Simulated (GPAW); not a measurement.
# InAs (P6_3mc) in GPAW: settings compared

The runs below take InAs through equation of state, band structure, with LDA, PBEsol, TPSS, PBE.

Program: GPAW 26.7.0. These are calculated values, not measurements. Logs are shortened: lines on timing, memory, paths and dates and some standing lists are left out, and cuts for length are marked. The log counts tension as positive stress, the text compression.

**1. The crystal as given**

Symmetry: P6_3mc, No. 186, hexagonal system. The conventional cell has a = 4.311 Å, b = 4.311 Å, c = 7.089 Å, α = 90.00°, β = 90.00°, γ = 120.00°. Around In (site symmetry 3m) lie 4 As at 2.64 to 2.65 Å. As (site symmetry 3m) has 4 In at 2.64 to 2.65 Å as nearest neighbours.

Measurements of this composition are mostly on another form, of space group No. 216.

**2. Equation of state, LDA**

run.py reads:

```python
from ase.eos import EquationOfState
from ase.io import Trajectory, read
from ase.units import GPa
from gpaw import GPAW, PW

atoms = read('InAs.cif')

traj = Trajectory('eos.traj', 'w')
volumes, energies = [], []
for x in [0.94, 0.96, 0.98, 1.0, 1.02, 1.04, 1.06]:
    a = atoms.copy()
    a.set_cell(atoms.cell * x**(1 / 3), scale_atoms=True)
    calc = GPAW(mode=PW(800),
                xc='LDA',
                kpts={'size': (5, 5, 3), 'gamma': True},
                occupations={'name': 'fermi-dirac', 'width': 0.05},
                setups='hgh',
                nbands=-13,
                convergence={'density': 1e-05, 'energy': 1e-05},
                maxiter=150,
                txt=f'eos-{x:.2f}.txt')
    a.calc = calc
    energies.append(a.get_potential_energy(force_consistent=True))
    volumes.append(a.get_volume())
    p = -a.get_stress()[:3].mean() / GPa
    calc.write(f'eos-{x:.2f}.gpw')
    traj.write(a)
    print(f'{x:.2f} {volumes[-1]:10.4f} A^3 {energies[-1]:14.6f} eV {p:9.3f} GPa', flush=True)

v0, e0, B = EquationOfState(volumes, energies, eos='birchmurnaghan').fit()
print(f'V0 = {v0:.4f} A^3, E0 = {e0:.6f} eV, B0 = {B / GPa:.2f} GPa')
```

InAs.cif reads:

```cif
data_InAs
_cell_length_a 4.31139970
_cell_length_b 4.31139970
_cell_length_c 7.08878558
_cell_angle_alpha 90.00000000
_cell_angle_beta 90.00000000
_cell_angle_gamma 120.00000000
_space_group_name_H-M_alt 'P6_3mc'
_space_group_name_Hall 'P 6c -2c'
_space_group_IT_number 186
loop_
_space_group_symop_operation_xyz
'x,y,z'
'x-y,x,z+1/2'
'-y,x-y,z'
'-x,-y,z+1/2'
'-x+y,-x,z'
'y,-x+y,z+1/2'
'y,x,z+1/2'
'x,x-y,z'
'x-y,-y,z+1/2'
'-y,-x,z'
'-x,-x+y,z+1/2'
'-x+y,y,z'
loop_
_atom_site_label
_atom_site_type_symbol
_atom_site_symmetry_multiplicity
_atom_site_Wyckoff_symbol
_atom_site_fract_x
_atom_site_fract_y
_atom_site_fract_z
_atom_site_occupancy
In1 In 2 b 0.3333333333 0.6666666667 0.0005881400 1
As1 As 2 b 0.3333333333 0.6666666667 0.3749118600 1
```

Potentials or basis: HGH pseudopotentials, pw.

Run with:

```
OMP_NUM_THREADS=1 python run.py
```

The program printed:

```text
__  _  _
 | _ |_)|_||  |
 |__||  | ||/\| - 26.7.0

Input parameters:
  mode=PW(ecut=800.0),
  convergence={'density': 1e-05, 'energy': 1e-05},
  kpts=MonkhorstPack(size=(5, 5, 3), gamma=True),
  maxiter=150,
  nbands=-13,
  occupations=Occupations(name='fermi-dirac', width=0.05),
  setups={'default': 'hgh'},
  xc=XC(name='LDA')

Diagonalizing LCAO Hamiltonian
Converting LCAO to pw mode

            As

            In
        As

        In

Atoms  # Å, Bohr magnetons
|   | symbol |         x |        y |        z |    initial magnetic moments |
|---|--------|-----------|----------|----------|-----------------------------|
| 0 |     In | -0.000000 | 2.438374 | 0.004084 | ( 0.0000,  0.0000,  0.0000) |
| 1 |     In |  2.111694 | 1.219187 | 3.476122 | ( 0.0000,  0.0000,  0.0000) |
| 2 |     As | -0.000000 | 2.438374 | 2.603416 | ( 0.0000,  0.0000,  0.0000) |
| 3 |     As |  2.111694 | 1.219187 | 6.075454 | ( 0.0000,  0.0000,  0.0000) |

Unit cell  # Å
| periodic |         x |        y |        z |  lengths |     angles |
|----------|-----------|----------|----------|----------|------------|
|      yes |  4.223387 | 0.000000 | 0.000000 | 4.223387 |  90.000000 |
|      yes | -2.111694 | 3.657561 | 0.000000 | 4.223387 |  90.000000 |
|      yes |  0.000000 | 0.000000 | 6.944076 | 6.944076 | 120.000000 |

Number of symmetries: 6
Symmetry operations  # r_c * U_cc + t_c -> r_c
|   | kind |            matrix            |
|---|------|------------------------------|
| 0 |  σ   |  1, 1, 0,  0,-1, 0,  0, 0, 1 |
| 1 |  E   |  1, 0, 0,  0, 1, 0,  0, 0, 1 |
| 2 |  C3  |  0, 1, 0, -1,-1, 0,  0, 0, 1 |
| 3 |  σ   |  0,-1, 0, -1, 0, 0,  0, 0, 1 |
| 4 |  σ   | -1, 0, 0,  1, 1, 0,  0, 0, 1 |
| 5 |  C3  | -1,-1, 0,  1, 0, 0,  0, 0, 1 |

BZ-sampling:
  Number of BZ points: 75
  Number of IBZ points: 12

  Monkhorst-Pack size: [5, 5, 3]
  Monkhorst-Pack shift: [0, 0, 0]

K-points  # in reciprocal-cell coordinates
|     |                                coordinates |     weight |
|-----|--------------------------------------------|------------|
|   0 | (  0.00000000,   0.00000000,   0.00000000) | 0.01333333 |
|   1 | (  0.00000000,   0.00000000,   0.33333333) | 0.02666667 |
|   2 | (  0.20000000,   0.00000000,  -0.33333333) | 0.08000000 |
|   3 | (  0.20000000,   0.00000000,   0.00000000) | 0.08000000 |
|   4 | (  0.20000000,   0.00000000,   0.33333333) | 0.08000000 |
|   5 | (  0.40000000,  -0.20000000,   0.00000000) | 0.08000000 |
|   6 | (  0.40000000,  -0.20000000,   0.33333333) | 0.16000000 |
|   7 | (  0.40000000,   0.00000000,  -0.33333333) | 0.08000000 |
|   8 | (  0.40000000,   0.00000000,   0.00000000) | 0.08000000 |
|   9 | (  0.40000000,   0.00000000,   0.33333333) | 0.08000000 |
| ... |                                            |            |
|  11 | (  0.40000000,   0.40000000,   0.33333333) | 0.16000000 |

Plane wave coefficients: 5541
Cutoff: 800.0 eV

Spin-components: 1 (collinear spins)
Bands:           21
Projectors:      24
Spin-degeneracy: 2
Datatype:        complex128

Parallelization:
  kpt:    1
  domain: 1
  band:   1

Density:
  Valence electrons: 16.0
  Components: 1
  Grid points: [28 28 48]
  Charge: 0.0  # |e|

Potential:
  Grid points: [28 28 48]

species:
  HGH setup for In
      Valence Z=3, rloc=0.61000
      Local part coeffs: 2.86578
      Projectors:
          l=0, rc=0.77060
          l=1, rc=0.85813
          l=2, rc=1.08869
      Diagonal coefficients of nonlocal parts:
          l=0:  1.25619, -0.39726, -0.27833
          l=1:  0.49446, -0.38079
          l=2:  0.12921

    LCAO basis set for In:
      Name: atompaw.sz
      This basis set was not loaded from a file
      Number of radial functions: 2
      Number of spherical harmonics: 4
        l=0, rc=8.9500 Bohr: 1s e=-0.306 f=2.000
        l=1, rc=8.9500 Bohr: 1p e=-0.092 f=1.000
      Number of RI-basis functions 0

  HGH setup for As
      Valence Z=5, rloc=0.52000
      Local part coeffs: zeros
      Projectors:
          l=0, rc=0.45640
          l=1, rc=0.55056
          l=2, rc=0.68528
      Diagonal coefficients of nonlocal parts:
          l=0:  4.56076,  1.69239, -1.37380
          l=1:  1.81225, -0.64673
          l=2:  0.31237

    LCAO basis set for As:
      Name: atompaw.sz
      This basis set was not loaded from a file
      Number of radial functions: 2
      Number of spherical harmonics: 4
        l=0, rc=8.9500 Bohr: 1s e=-0.539 f=2.000
        l=1, rc=8.9500 Bohr: 1p e=-0.195 f=3.000
      Number of RI-basis functions 0

Reference energy: 0.000000  # eV

eigensolver:
  PPCG
  Converge bands: occupied
  niter=2

density mixing:
  MSR1-Mixer
  Pratt-step length: 0.05
  Maximum mixing coefficient: 0.75
  Old densities: 10
  SVD Regularization: 0.005
  Good broyden scale: 1.0
  Trust region scale: 1.0
  Backstep threshold: 4.0
  History deletion threshold: 6.0
  Fourier metric: weight=20.0, sigma=0.015

occupation numbers:
  Fermi-Dirac:
    width: 0.0500  # eV

poisson solver:
  ecut: 6400.0  # eV

xc functional:
  name: None

convergence criteria:
- Maximum integral of absolute [dens]ity change: 1e-05 electrons / valence electron
- Maximum [total energy] change in last 3 cyles: 1e-05 eV / valence electron
- Maximum integral of absolute [eigenst]ate change: 4e-08 eV^2 / valence electron
maximum number of iterations: 150

SCF iterations
|iter     | |      energy | eigst |  dens |
|---------|-|-------------|-------|-------|
|iter:   1| | -461.073813 | -0.42 |       |
|iter:   2| | -460.992800 | -2.54 | -0.83 |
|iter:   3| | -460.608630 | -2.06 | -0.86 |
|iter:   4| | -460.604846 | -3.94 | -1.52 |
|iter:   5| | -460.604650 | -4.89 | -2.03 |
|iter:   6| | -460.604659 | -6.21 | -2.96 |
|iter:   7| | -460.604660c| -7.59c| -3.67 |
|iter:   8| | -460.604660c| -7.68c| -4.17 |
|iter:   9| | -460.604660c| -8.04c| -4.48 |
|iter:  10| | -460.604660c| -9.03c| -5.41c|

Converged in 10 steps
Energy contributions relative to reference atoms: (reference = 0.000000)

Energy contributions:
  Kinetic:         207.138258
  Coulomb:        -546.897013
  Zero:              5.242695
  External:          0.000000
  Xc:             -126.087290
  Entropy:          -0.002619
  Spinorbit:         0.000000
  ----------------------------
  Free energy:    -460.605969
  Extrapolated:   -460.604660

dipole moment: (-0.000000, 0.000000, -6.887570)  # |e|*Ang

Fermi level: 2.857
Eigenvalues  # (at kpt = [0.000, 0.000, 0.000])
| band index |      eig [eV] | occ [0-2] |
|------------|---------------|-----------|
|          0 |        -9.255 |     2.000 |
|          1 |        -7.937 |     2.000 |
|          2 |        -3.155 |     2.000 |
|          3 |         1.724 |     2.000 |
|          4 |         1.724 |     2.000 |
|          5 |         2.659 |     1.963 |
[... 9 lines left out ...]
|         15 |        10.137 |     0.000 |
|         16 |        10.684 |     0.000 |
|        ... |               |           |
|         20 |        12.500 |     0.000 |

No gap
No difference between direct/indirect transitions

Stress tensor  # eV/Ang^3
|        x |        y |        z |
|----------|----------|----------|
| 0.012016 | 0.000000 | 0.000000 |
| 0.000000 | 0.012016 | 0.000000 |
| 0.000000 | 0.000000 | 0.012746 |

# Writing to eos-0.94.gpw (mode='')
```

Run time: 3 min. Hardware: 1 thread of AMD EPYC 7R43 (Zen 3), shared host; peak memory 0.22 GiB.

Results:

* Equilibrium volume: 25.92 Å³/atom (rough: see the caveat)
* Bulk modulus at fixed shape and positions: 59 GPa (rough)

Energy against volume, from the lowest point:
```csv
volume (Å³/atom),energy (meV/atom)
26.817,0.00
27.387,8.62
27.958,20.64
28.529,35.79
29.099,53.72
29.670,74.09
30.240,96.62
```

Caveat: the minimum lies near or beyond the end of the volumes run; the cell was scaled at fixed shape and fractional positions, which overstates the stiffness of a crystal with free parameters, most of all of layers and chains; HGH potentials are hard and often keep d shells in the core, so these values are rough.

**3. Band structure, PBEsol, spin-orbit coupling, no magnetisation**

run.py reads:

```python
import numpy as np
from ase.dft.bandgap import bandgap
from ase.io import read, write
from ase.units import GPa
from gpaw import GPAW, PW, setup_paths
from gpaw.spinorbit import soc_eigenstates

setup_paths.insert(0, '.')

atoms = read('InAs.cif')

calc = GPAW(mode=PW(600),
            xc='PBEsol',
            kpts={'size': (5, 5, 3), 'gamma': True},
            occupations={'name': 'fermi-dirac', 'width': 0.05},
            nbands=31,
            convergence={'density': 1e-05, 'energy': 1e-05},
            maxiter=150,
            txt='gpaw.txt')
atoms.calc = calc
energy = atoms.get_potential_energy()
forces = atoms.get_forces()
stress = atoms.get_stress()
calc.write('gs.gpw')
write('result.traj', atoms)
print(f'Energy: {energy:.6f} eV')
print('Forces (eV/A):')
print(forces.round(4))
print('Stress (GPa):', (stress / GPa).round(3))
print('Fermi level:', round(calc.get_fermi_level(), 4), 'eV')
print(f'Gap: {bandgap(calc)[0]:.4f} eV, direct: {bandgap(calc, direct=True)[0]:.4f} eV')

path = atoms.cell.bandpath('GMKGALHA,LM,KH', npoints=100, eps=1e-4)
bs_calc = calc.fixed_density(kpts=path, symmetry='off', nbands=52,
                             convergence={'bands': 'CBM+6.0', 'eigenstates': 1e-6}, txt='bands.txt')
bs = bs_calc.band_structure()
bs.write('bs.json')
print(f'Gap on the path: {bandgap(bs_calc)[0]:.4f} eV')

soc = soc_eigenstates(bs_calc, theta=90, phi=0)
np.savetxt('soc_bands.dat', soc.eigenvalues(), fmt='%.4f')
mesh = soc_eigenstates('gs.gpw', theta=90, phi=0)
np.savetxt('soc_mesh.dat', mesh.eigenvalues(), fmt='%.4f')
print('Fermi level with spin-orbit coupling:', round(mesh.fermi_level, 4), 'eV')
```

InAs.cif reads:

```cif
data_InAs
_cell_length_a 4.31139970
_cell_length_b 4.31139970
_cell_length_c 7.08878558
_cell_angle_alpha 90.00000000
_cell_angle_beta 90.00000000
_cell_angle_gamma 120.00000000
_space_group_name_H-M_alt 'P1'
_space_group_name_Hall 'P 1'
_space_group_IT_number 1
loop_
_space_group_symop_operation_xyz
'x,y,z'
loop_
_atom_site_label
_atom_site_type_symbol
_atom_site_symmetry_multiplicity
_atom_site_Wyckoff_symbol
_atom_site_fract_x
_atom_site_fract_y
_atom_site_fract_z
_atom_site_occupancy
In1 In 1 a 0.3333333333 0.6666666667 0.0005881400 1
In2 In 1 a 0.6666666667 0.3333333333 0.5005881400 1
As1 As 1 a 0.3333333333 0.6666666667 0.3749118600 1
As2 As 1 a 0.6666666667 0.3333333333 0.8749118600 1
```

Potentials or basis: PAW data sets generated in the run's folder for this functional, pw.

Run with:

```
gpaw-setup -f PBEsol As In
OMP_NUM_THREADS=1 python run.py
```

Run time: 3.2 min. Hardware: 1 thread of AMD EPYC 7R43 (Zen 3), shared host; peak memory 0.69 GiB.

It converged, with:

```
Free energy             : -17.3602 eV
Pressure                : -0.7 GPa
Largest force           : 0.017 eV/Å
Band gap on the k mesh  : 0.06 eV, direct
Band gap along the path : 0.02 eV, indirect (least direct gap 0.06 eV)
```

Forces in eV/Å, atoms in the order of the input:
```
In   0.000  0.000  0.017
In   0.000  0.000  0.017
As   0.000  0.000 -0.017
As   0.000  0.000 -0.017
```

Stress tensor (GPa, compression positive):
```
-0.64  0.00  0.00
 0.00 -0.64  0.00
 0.00  0.00 -0.86
```

Levels at the corners of the path, in eV from the valence-band top:
```
point  band 33  band 34  band 35  band 36  band 37  band 38  band 39  band 40
    Γ    -0.38    -0.38    -0.04    -0.04     0.02     0.02     0.48     0.48
    M    -2.04    -2.04    -1.10    -1.10     1.42     1.42     1.86     1.86
    K    -2.63    -2.62    -2.35    -2.35     2.34     2.34     3.71     3.91
    Γ    -0.38    -0.38    -0.04    -0.04     0.02     0.02     0.48     0.48
    A    -0.55    -0.55    -0.55    -0.55     1.02     1.02     1.02     1.02
    L    -1.82    -1.82    -1.82    -1.82     1.19     1.19     1.19     1.19
    H    -1.59    -1.59    -1.53    -1.53     1.87     1.87     1.95     1.95
    A    -0.55    -0.55    -0.55    -0.55     1.02     1.02     1.02     1.02
    L    -1.82    -1.82    -1.82    -1.82     1.19     1.19     1.19     1.19
    M    -2.04    -2.04    -1.10    -1.10     1.42     1.42     1.86     1.86
    K    -2.63    -2.62    -2.35    -2.35     2.34     2.34     3.71     3.91
    H    -1.59    -1.59    -1.53    -1.53     1.87     1.87     1.95     1.95
```

Caveat: spin-orbit coupling was added after a scalar SCF, so levels and gaps hold it while energy, forces, pressure and moments don't; this program's spin-orbit splittings come out too wide for heavy elements.

[end of part 1 of 2]
